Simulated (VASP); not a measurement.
# Mn (P6_3/mmc) in VASP: notebook

Runs on Mn. Level: r2SCAN. Tasks: single point.

All numbers are computed with VASP 6.6.1; they aren't measurements. Logs are shortened: lines on timing, memory, paths and dates and some standing lists are left out, and cuts for length are marked.

### Step 1. The crystal as given

It takes space group P6_3/mmc (No. 194, hexagonal). The conventional cell has a = 2.484 Å, b = 2.484 Å, c = 4.026 Å, α = 90.00°, β = 90.00°, γ = 120.00°. Mn (site symmetry -6m2) has 12 Mn at 2.47 to 2.48 Å as nearest neighbours.

This isn't the form of Mn at room conditions, which is a 58-atom cubic cell.

### Step 2. Single point, r2SCAN, collinear spin, typed start

POSCAR reads:

```
Mn
1.0
    2.4836457705      0.0000000000      0.0000000000
   -1.2418228852      2.1509003313      0.0000000000
    0.0000000000      0.0000000000      4.0261950000
Mn
2
Direct
    0.6666666700      0.3333333300      0.7500000000
    0.3333333300      0.6666666700      0.2500000000
```

INCAR.step1 reads:

```
PREC = Accurate ; ENCUT = 520
ISMEAR = 0 ; SIGMA = 0.1
LREAL = F ; LASPH = T
NELM = 150 ; ISPIN = 2
MAGMOM = 4 4 ; LMAXMIX = 4
NBANDS = 24 ; GGA = PE
ALGO = Normal ; EDIFF = 1E-4
LWAVE = T ; LCHARG = F
```

INCAR.step2 reads:

```
PREC = Accurate ; ENCUT = 520
EDIFF = 1E-6 ; ISMEAR = 0
SIGMA = 0.1 ; LREAL = F
LASPH = T ; NELM = 150
ALGO = Normal ; ISIF = 2
LWAVE = F ; LCHARG = T
ISPIN = 2 ; MAGMOM = 4 4
LORBIT = 11 ; LMAXMIX = 4
METAGGA = R2SCAN ; LMIXTAU = T
LELF = T ; LVHAR = T
NBANDS = 24 ; ISTART = 1
```

KPOINTS reads:

```
regular mesh
0
Gamma
  9 9 4
```

Potentials or basis: VASP PAW PBE potentials, release 64 (Mn_pv).

Run with:

```console
$ cat potpaw_PBE.64/Mn_pv/POTCAR > POTCAR
$ cp INCAR.step1 INCAR
$ mpirun -np 1 vasp_std > vasp.out
$ cp INCAR.step2 INCAR
$ mpirun -np 1 vasp_std > vasp.out
```

OUTCAR:

```text
PREC = Accurate
   ENCUT = 520
   EDIFF = 1E-6
   ISMEAR = 0
   LREAL = F
   LASPH = T
   NELM = 150
   ISIF = 2
   ISPIN = 2
   LORBIT = 11
   METAGGA = R2SCAN
   ISTART = 1

 ion  position               nearest neighbor table
   1  0.667  0.333  0.750-   2 2.47   2 2.47   2 2.47   2 2.47   2 2.47   2 2.47
   2  0.333  0.667  0.250-   1 2.47   1 2.47   1 2.47   1 2.47   1 2.47   1 2.47

  LATTYP: Found a hexagonal cell.
 ALAT       =     2.4836457705
 C/A-ratio  =     1.6210826229

  Lattice vectors:

 A1 = (   2.4836457705,   0.0000000000,   0.0000000000)
 A2 = (  -1.2418228852,   2.1509003313,   0.0000000000)
 A3 = (   0.0000000000,   0.0000000000,   4.0261950000)

Analysis of symmetry for initial positions (statically):
=====================================================================
 Subroutine PRICEL returns:
 Original cell was already a primitive cell.

 Routine SETGRP: Setting up the symmetry group for a
 hexagonal supercell.

 Subroutine GETGRP returns: Found 24 space group operations
 (whereof 12 operations were pure point group operations)
 out of a pool of 24 trial point group operations.

The static configuration has the point symmetry D_3d.
 The point group associated with its full space group is D_6h.

Analysis of symmetry for dynamics (positions and initial velocities):
=====================================================================
 Subroutine PRICEL returns:
 Original cell was already a primitive cell.

 Routine SETGRP: Setting up the symmetry group for a
 hexagonal supercell.

 Subroutine GETGRP returns: Found 24 space group operations
 (whereof 12 operations were pure point group operations)
 out of a pool of 24 trial point group operations.

The dynamic configuration has the point symmetry D_3d.
 The point group associated with its full space group is D_6h.

Analysis of structural, dynamic, and magnetic symmetry:
=====================================================================
 Subroutine PRICEL returns:
 Original cell was already a primitive cell.

 Routine SETGRP: Setting up the symmetry group for a
 hexagonal supercell.

 Subroutine GETGRP returns: Found 24 space group operations
 (whereof 12 operations were pure point group operations)
 out of a pool of 24 trial point group operations.

The overall configuration has the point symmetry D_3d.
 The point group associated with its full space group is D_6h.

 Subroutine INISYM returns: Found 24 space group operations
 (whereof 12 operations are pure point group operations),
 and found     1 'primitive' translations

----------------------------------------------------------------------------------------

                                     Primitive cell

  volume of cell :      21.5082

  direct lattice vectors                    reciprocal lattice vectors
     2.483645770  0.000000000  0.000000000     0.402633907  0.232460795  0.000000000
    -1.241822885  2.150900331  0.000000000     0.000000000  0.464921589  0.000000000
     0.000000000  0.000000000  4.026195000     0.000000000  0.000000000  0.248373464

  length of vectors
     2.483645770  2.483645771  4.026195000     0.464921589  0.464921589  0.248373464

  position of ions in fractional coordinates (direct lattice)
     0.666666670  0.333333330  0.750000000
     0.333333330  0.666666670  0.250000000

  ion indices of the primitive-cell ions
   primitive index   ion index
                 1           1
                 2           2

----------------------------------------------------------------------------------------

 KPOINTS: regular mesh

Automatic generation of k-mesh.
 Grid dimensions read from file:
 generate k-points for:    9    9    4

 Generating k-lattice:

  Cartesian coordinates                     Fractional coordinates (reciprocal lattice)
     0.044737101  0.025828977  0.000000000     0.111111111  0.000000000  0.000000000
     0.000000000  0.051657954  0.000000000     0.000000000  0.111111111  0.000000000
     0.000000000  0.000000000  0.062093366     0.000000000  0.000000000  0.250000000

  Length of vectors
     0.051657954  0.051657954  0.062093366

  Shift w.r.t. Gamma in fractional coordinates (k-lattice)
     0.000000000  0.000000000  0.000000000

 Subroutine IBZKPT returns following result:
 ===========================================

 Found     36 irreducible k-points:

 Following reciprocal coordinates:
            Coordinates               Weight
  0.000000  0.000000  0.000000      1.000000
  0.111111  0.000000  0.000000      6.000000
  0.222222 -0.000000  0.000000      6.000000
  0.333333  0.000000  0.000000      6.000000
  0.444444 -0.000000  0.000000      6.000000
  0.111111  0.111111  0.000000      6.000000
[... 16 lines left out ...]
  0.333333  0.222222  0.250000     24.000000
  0.333333  0.333333  0.250000      4.000000
 [... further k-points ...]
   k-points           NKPTS =     36   k-points in BZ     NKDIM =     36   number of bands    NBANDS=     24
   number of dos      NEDOS =    301   number of ions     NIONS =      2
   total plane-waves  NPLWV =   9720
   dimension x,y,z NGX =    18 NGY =   18 NGZ =   30
   dimension x,y,z NGXF=    36 NGYF=   36 NGZF=   60
   ions per type =               2
   NGX,Y,Z   is equivalent  to a cutoff of  12.05, 12.05, 12.39 a.u.
   NGXF,Y,Z  is equivalent  to a cutoff of  24.10, 24.10, 24.77 a.u.
 SYSTEM =  unknown system
   PREC   = accura    normal or accurate (medium, high low for compatibility)
   ISTART =      1    job   : 0-new  1-cont  2-samecut
   ICHARG =      0    charge: 1-file 2-atom 10-const
   ISPIN  =      2    spin polarized calculation?
   LNONCOLLINEAR =      F non collinear calculations
   LSORBIT =      F    spin-orbit coupling
   LASPH  =      T    aspherical Exc in radial PAW
   ENCUT  =  520.0 eV  38.22 Ry    6.18 a.u.   4.62  4.62  7.49*2*pi/ulx,y,z
   NELM   =    150;   NELMIN=  2; NELMDL=  0     # of ELM steps
   EDIFF  = 0.1E-05   stopping-criterion for ELM
   LREAL  =      F    real-space projection
   EDIFFG = 0.1E-04   stopping-criterion for IOM
   NSW    =      0    number of steps for IOM
   IBRION =     -1    ionic relax: 0-MD 1-quasi-New 2-CG
   NFREE  =      0    steps in history (QN), initial steepest desc. (CG)
   ISIF   =      2    stress and relaxation
   ISYM   =      2    0-nonsym 1-usesym 2-fastsym
[... 21 lines left out ...]
   LEPSILON=     F    determine dielectric tensor
   LRPA    =     F    only Hartree local field effects (RPA)
 spin polarized calculation
 Gauss-broadening in eV      SIGMA  =   0.10
  energy-cutoff  :      520.00
  volume of cell :       21.51
 maximum number of plane-waves:       590
   NGX =  9   NGY =  9   NGZ = 15

 number of electron      26.0000029 magnetization      -0.0000239

 number of electron      26.0000029 magnetization       0.0000128

 Free energy of the ion-electron system (eV)
  ---------------------------------------------------
  ext. energy  EPLUGINS =         0.00000000
  ---------------------------------------------------
  free energy    TOTEN  =       -28.51641827 eV

  energy without entropy =      -28.50150935  energy(sigma->0) =      -28.50896381

 E-fermi :  10.2395     XC(G=0): -15.4027

 val. band max:       10.2341840917   @ k =   0.1111   0.0000   0.0000
 cond. band min:      10.2406676347   @ k =   0.4444   0.1111   0.2500
 fundamental gap:      0.0064835430
 Fermi energy:        10.2395072389

 spin component 1

 k-point     1 :       0.0000    0.0000    0.0000
  band No.  band energies     occupation
      1     -39.8516      1.00000
      2     -39.1601      1.00000
      3     -39.1600      1.00000
      4     -39.0530      1.00000
      5     -39.0529      1.00000
      6     -39.0476      1.00000
[... 16 lines left out ...]
     23      37.7380      0.00000
     24      37.7381      0.00000

 k-point     2 :       0.1111    0.0000    0.0000
  band No.  band energies     occupation
      1     -39.8199      1.00000
      2     -39.2291      1.00000
      3     -39.1818      1.00000
      4     -39.1244      1.00000
      5     -39.0632      1.00000
      6     -39.0595      1.00000
[... 16 lines left out ...]
     23      35.2394      0.00000
     24      36.8987      0.00000

 k-point     3 :       0.2222   -0.0000    0.0000
  band No.  band energies     occupation
      1     -39.7329      1.00000
      2     -39.4056      1.00000
      3     -39.2997      1.00000
      4     -39.2349      1.00000
      5     -39.0961      1.00000
      6     -39.0913      1.00000
[... 16 lines left out ...]
     23      32.5236      0.00000
     24      35.1109      0.00000
[... 514 lines left out ...]
 k-point    23 :       0.3333    0.2222    0.2500
  band No.  band energies     occupation
      1     -39.7055      1.00000
      2     -39.6440      1.00000
      3     -39.4824      1.00000
      4     -39.3616      1.00000
      5     -39.2933      1.00000
      6     -39.2031      1.00000
[... 16 lines left out ...]
     23      28.4121      0.00000
     24      31.7577      0.00000

 k-point    24 :       0.3333    0.3333    0.2500
  band No.  band energies     occupation
      1     -39.6183      1.00000
      2     -39.6183      1.00000
      3     -39.5996      1.00000
      4     -39.4261      1.00000
      5     -39.2514      1.00000
      6     -39.2514      1.00000
[... 16 lines left out ...]
     23      30.0380      0.00000
     24      32.0714      0.00000

 [... further k-points ...]

 spin component 2

 k-point     1 :       0.0000    0.0000    0.0000
  band No.  band energies     occupation
      1     -39.8516      1.00000
      2     -39.1601      1.00000
      3     -39.1600      1.00000
      4     -39.0530      1.00000
      5     -39.0528      1.00000
      6     -39.0476      1.00000
[... 16 lines left out ...]
     23      37.7380      0.00000
     24      37.7381      0.00000

 k-point     2 :       0.1111    0.0000    0.0000
  band No.  band energies     occupation
      1     -39.8198      1.00000
      2     -39.2291      1.00000
      3     -39.1818      1.00000
      4     -39.1244      1.00000
      5     -39.0632      1.00000
      6     -39.0595      1.00000
[... 16 lines left out ...]
     23      35.2394      0.00000
     24      36.8987      0.00000

 k-point     3 :       0.2222   -0.0000    0.0000
  band No.  band energies     occupation
      1     -39.7329      1.00000
      2     -39.4056      1.00000
      3     -39.2997      1.00000
      4     -39.2349      1.00000
      5     -39.0961      1.00000
      6     -39.0913      1.00000
[... 16 lines left out ...]
     23      32.5236      0.00000
     24      35.1109      0.00000
[... 514 lines left out ...]
 k-point    23 :       0.3333    0.2222    0.2500
  band No.  band energies     occupation
      1     -39.7055      1.00000
      2     -39.6440      1.00000
      3     -39.4824      1.00000
      4     -39.3616      1.00000
      5     -39.2933      1.00000
      6     -39.2031      1.00000
[... 16 lines left out ...]
     23      28.4121      0.00000
     24      31.7577      0.00000

 k-point    24 :       0.3333    0.3333    0.2500
  band No.  band energies     occupation
      1     -39.6183      1.00000
      2     -39.6183      1.00000
      3     -39.5996      1.00000
      4     -39.4261      1.00000
      5     -39.2514      1.00000
      6     -39.2514      1.00000
[... 16 lines left out ...]
     23      30.0380      0.00000
     24      32.0713      0.00000

 [... further k-points ...]

------------------------ aborting loop because EDIFF is reached ----------------------------------------

  FORCE on cell =-STRESS in cart. coord.  units (eV):
  Direction    XX          YY          ZZ          XY          YZ          ZX
  --------------------------------------------------------------------------------------
  -------------------------------------------------------------------------------------
  Total       -1.2504561     -1.2504561     -1.0811616     -0.0000000      0.0000000      0.0000000
  in kB      -93.1481614    -93.1481614    -80.5371869     -0.0000000      0.0000000      0.0000000
  external PRESSURE =     -88.9445033 kB  Pullay stress =       0.0000000 kB

 VOLUME and BASIS-vectors are now :
 -----------------------------------------------------------------------------
  energy-cutoff  :      520.00
  volume of cell :       21.51
      direct lattice vectors                 reciprocal lattice vectors
     2.483645770  0.000000000  0.000000000     0.402633907  0.232460795  0.000000000
    -1.241822885  2.150900331  0.000000000     0.000000000  0.464921589  0.000000000
     0.000000000  0.000000000  4.026195000     0.000000000  0.000000000  0.248373464

 POSITION                                       TOTAL-FORCE (eV/Angst)
 -----------------------------------------------------------------------------------
      1.24182      0.71697      3.01965        -0.000000      0.000000      0.000000
     -0.00000      1.43393      1.00655         0.000000     -0.000000      0.000000
 -----------------------------------------------------------------------------------
    total drift:                               -0.000002      0.000001     -0.000000

  FREE ENERGIE OF THE ION-ELECTRON SYSTEM (eV)
  ---------------------------------------------------
  free  energy   TOTEN  =       -28.5164182711 eV

  energy  without entropy=      -28.5015093508  energy(sigma->0) =      -28.50896381

 total charge

# of ion       s       p       d       tot
------------------------------------------
    1        0.463   6.415   5.132  12.009
    2        0.463   6.415   5.132  12.009
--------------------------------------------------
tot          0.925  12.830  10.264  24.019

 magnetization (x)

# of ion       s       p       d       tot
------------------------------------------
    1       -0.000   0.000   0.000   0.000
    2       -0.000   0.000   0.000   0.000
--------------------------------------------------
tot         -0.000   0.000   0.000   0.000
```

Run time: 1.9 min. Hardware: 1 thread of Intel Xeon Platinum 8375C at 2.90GHz (Ice Lake), shared host; peak memory 0.15 GiB.

What came out:

- Free energy: -28.5164 eV
- Pressure: -8.9 GPa
- Band gap on the k mesh: none (metal or under the smearing width)
- Net moment: 0.00 μB per cell
- Valence electrons inside the program's atomic spheres: Mn 12.01

Levels at points of the mesh, in eV from the Fermi level:
Spin up:
| k point | band 11 | band 12 | band 13 | band 14 | band 15 | band 16 |
| --- | --- | --- | --- | --- | --- | --- |
| (0.00, 0.00, 0.00) | -0.96 | -0.48 | -0.48 | 0.09 | 0.09 | 0.55 |
| (0.00, 0.00, 0.50) | -1.04 | -1.04 | -1.04 | -1.04 | 1.25 | 1.25 |
Spin down:
```csv
k point,band 11,band 12,band 13,band 14,band 15,band 16
"(0.00, 0.00, 0.00)",-0.96,-0.48,-0.48,0.09,0.09,0.55
"(0.00, 0.00, 0.50)",-1.04,-1.04,-1.04,-1.04,1.25,1.25
```

Caveat: the k mesh is coarse (spacing up to 0.39 Å⁻¹), so the values aren't converged; the starting moments collapsed, and a magnetic state may lie lower; the PAW data sets were made with another functional, which shifts forces and pressure a little.

### Step 3. Single point, r2SCAN

This run uses another cell than the first one, of 10.41 Å³/atom, 0.968 times its volume.

POSCAR reads:

```
Mn
1.0
    2.4549983154      0.0000000000      0.0000000000
   -1.2274991577      2.1260909074      0.0000000000
    0.0000000000      0.0000000000      3.9892465849
Mn
2
Direct
    0.6666666667      0.3333333333      0.7500000000
    0.3333333333      0.6666666667      0.2500000000
```

INCAR.step1 reads:

```
SYSTEM = Mn
PREC = Accurate
ENCUT = 520
ISMEAR = 0
SIGMA = 0.1
LREAL = .FALSE.
LASPH = .TRUE.
NELM = 100
NBANDS = 20
GGA = PE
ALGO = Normal
EDIFF = 1E-4
LWAVE = .TRUE.
LCHARG = .FALSE.
```

INCAR.step2 reads:

```
SYSTEM = Mn
PREC = Accurate
ENCUT = 520
EDIFF = 1E-6
ISMEAR = 0
SIGMA = 0.1
LREAL = .FALSE.
LASPH = .TRUE.
NELM = 100
ALGO = Normal
ISIF = 2
LWAVE = .FALSE.
LCHARG = .FALSE.
METAGGA = R2SCAN
LMIXTAU = .TRUE.
NBANDS = 20
ISTART = 1
```

KPOINTS reads:

```
regular mesh
0
G
  21 21 10
  0 0 0
```

Potentials or basis: VASP PAW PBE potentials, release 64 (Mn_pv).

Run with:

```console
$ cat potpaw_PBE.64/Mn_pv/POTCAR > POTCAR
$ cp INCAR.step1 INCAR
$ mpirun -np 1 vasp_std > vasp.out
$ cp INCAR.step2 INCAR
$ mpirun -np 1 vasp_std > vasp.out
```

It took 5 min on 1 thread of AMD EPYC 7R13 (Zen 3), shared host; peak memory 0.18 GiB.

The run converged. Its results:

```
Free energy            : -28.5379 eV
Pressure               : 0.3 GPa
Band gap on the k mesh : none (metal or under the smearing width)
```

Stress tensor (GPa, compression positive):
```
0.18 0.00 0.00
0.00 0.18 0.00
0.00 0.00 0.49
```

Levels at points of the mesh, in eV from the Fermi level:
```tsv
k point	band 10	band 11	band 12	band 13	band 14	band 15	band 16	band 17
(0.00, 0.00, 0.00)	-1.01	-1.01	-0.51	-0.51	0.11	0.11	0.57	1.76
(0.00, 0.00, 0.50)	-1.73	-1.09	-1.09	-1.09	-1.09	1.31	1.31	1.31
```

Caveat: the PAW data sets were made with another functional, which shifts forces and pressure a little; the run has no spin polarisation.

### Step 4. Single point, r2SCAN, collinear spin, typed start

This run uses another cell than the first one, of 10.41 Å³/atom, 0.968 times its volume.

POSCAR reads:

```
Mn
1.0
    2.4552367535      0.0000000000      0.0000000000
   -1.2276183767      2.1262974009      0.0000000000
    0.0000000000      0.0000000000      3.9890818696
Mn
2
Direct
    0.6666666667      0.3333333333      0.7500000000
    0.3333333333      0.6666666667      0.2500000000
```

INCAR.step1 reads:

```
PREC = Accurate
ENCUT = 520
ISMEAR = 0
SIGMA = 0.1
LREAL = F
LASPH = T
NELM = 150
ISPIN = 2
MAGMOM = 0.2 0.2
LMAXMIX = 4
NBANDS = 24
GGA = PE
ALGO = Normal
EDIFF = 1E-4
LWAVE = T
LCHARG = F
```

INCAR.step2 reads:

```
PREC = Accurate
ENCUT = 520
EDIFF = 1E-7
ISMEAR = 0
SIGMA = 0.1
LREAL = F
LASPH = T
NELM = 150
ALGO = Normal
ISIF = 2
LWAVE = F
LCHARG = T
ISPIN = 2
MAGMOM = 0.2 0.2
LORBIT = 11
LMAXMIX = 4
METAGGA = R2SCAN
LMIXTAU = T
LELF = T
LVHAR = T
NBANDS = 24
ISTART = 1
```

KPOINTS reads:

```
Automatic mesh
0
Gamma
  9 9 6
```

Run with:

```console
$ cat potpaw_PBE.64/Mn_pv/POTCAR > POTCAR
$ cp INCAR.step1 INCAR
$ mpirun -np 1 vasp_std > vasp.out
$ cp INCAR.step2 INCAR
$ mpirun -np 1 vasp_std > vasp.out
```

Run time: 3.2 min. Hardware: 1 thread of AMD EPYC 7R13 (Zen 3), shared host; peak memory 0.13 GiB.

The run converged. Its results:

```
Free energy                                           : -28.5327 eV
Pressure                                              : 0.5 GPa
Band gap on the k mesh                                : none (metal or under the smearing width)
Net moment                                            : 0.00 μB per cell
Valence electrons inside the program's atomic spheres : Mn 12.08
```

Stress tensor (GPa, compression positive):
```
0.39 0.00 0.00
0.00 0.39 0.00
0.00 0.00 0.59
```

Levels at points of the mesh, in eV from the Fermi level:
Spin up:
```
           k point  band 10  band 11  band 12  band 13  band 14  band 15  band 16  band 17
(0.00, 0.00, 0.00)    -1.01    -1.01    -0.51    -0.51     0.10     0.10     0.57     1.76
(0.00, 0.00, 0.50)    -1.73    -1.09    -1.09    -1.09    -1.09     1.30     1.30     1.30
```
Spin down:
```csv
k point,band 10,band 11,band 12,band 13,band 14,band 15,band 16,band 17
"(0.00, 0.00, 0.00)",-1.01,-1.01,-0.51,-0.51,0.10,0.10,0.57,1.76
"(0.00, 0.00, 0.50)",-1.73,-1.09,-1.09,-1.09,-1.09,1.30,1.30,1.30
```

Caveat: the PAW data sets were made with another functional, which shifts forces and pressure a little.
